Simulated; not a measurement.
# MnNi: a sweep of one setting

```
Mn Ni
1.0
     2.98000    0.00000    0.00000
     0.00000    2.98000    0.00000
     0.00000    0.00000    2.98000
Mn Ni
1 1
Direct
  0.00000 0.00000 0.00000
  0.50000 0.50000 0.50000
```

Atoms are numbered in the order listed.

Conventional cell: a = 2.980 Å, b = 2.980 Å, c = 2.980 Å, α = 90.00°, β = 90.00°, γ = 90.00°. Around Mn (atom 1) lie 8 Ni at 2.58 Å. Ni (atom 2) has 8 Mn at 2.58 Å as nearest neighbours.

The geometry is COD entry 1523523, unchecked; take it as a test cell.

Other magnetic orders may lie lower; this is the state that the run reached.

Level of theory: DFT, PBE, PAW with the program's default frozen-core files, scalar-relativistic.

Sampling and basis: a Γ-centred 12×12×12 k mesh, Fermi–Dirac smearing of 0.05 eV, cutoff 420 eV, spin-polarised from start moments Mn1 4, Ni2 1.5 μB. One setting is then changed at a time.

P includes the program's estimate of the Pulay (finite-basis) term, listed apart; without it the pressure would be far more sensitive to the cutoff.

```
PAW cutoff (eV)  free energy less the base's (meV/atom)  P (GPa)  Pulay term in P (GPa)  moment (μB)
     420 (base)                                     0.0    -7.89                   0.06        4.498
            250                                    1893    -2.26                 150.85        4.499
            300                                     207    -7.03                      ?        4.493
            500                                       ?    -7.90                   0.06        4.499
            600                                    -2.5    -7.91                   0.02        4.499
            800                                    -3.0    -7.91                   0.00        4.499
```

What belongs in the row "300", column "Pulay term in P (GPa)"?

24.36.

Give the missing entry: row "500", column "free energy less the base's (meV/atom)".

-1.7.

Timing: 6 timed runs behind this (inputs of 2 atoms) took 7.2 to 29 s of wall time each (median 13 s), on one thread (processor not recorded). The program was a development build.
